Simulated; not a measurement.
CdS (Greenockite): equation of state with r2SCAN

The system is CdS (Greenockite).

```
Cd S
1.0
     4.15000    0.00000    0.00000
    -2.07500    3.59401    0.00000
     0.00000    0.00000    6.73700
Cd S
2 2
Cartesian
  2.0750 1.1980 3.3685
  0.0000 2.3960 0.0000
  2.0750 1.1980 5.8949
  0.0000 2.3960 2.5264
```

```
Program             : unnamed code
Task                : equation of state
Functional          : r2SCAN
Potentials or basis : all-electron LAPW, scalar-relativistic
Basis error allowed : 0.002 eV/atom
k mesh              : 7 × 7 × 4
Occupations         : fermi-dirac, width 0.05 eV
Spin                : no spin polarisation
```

```json
{
  "Equilibrium volume": "25.39 Å³/atom",
  "Bulk modulus at fixed shape and positions": "60 GPa",
  "Pressure derivative of the bulk modulus": "4.5"
}
```

Energy against volume, from the lowest point:
```tsv
volume (Å³/atom)	energy (meV/atom)
23.614	26.48
24.116	12.94
24.618	4.34
25.121	0.19
25.623	0.00
26.126	3.38
26.628	9.96
```

All runs of the series together: 2.5 min on 2 threads of Arm Neoverse V2, on a shared host.

Caveat: the cell was scaled at fixed shape and fractional positions, which overstates the stiffness of a crystal with free parameters, most of all of layers and chains.
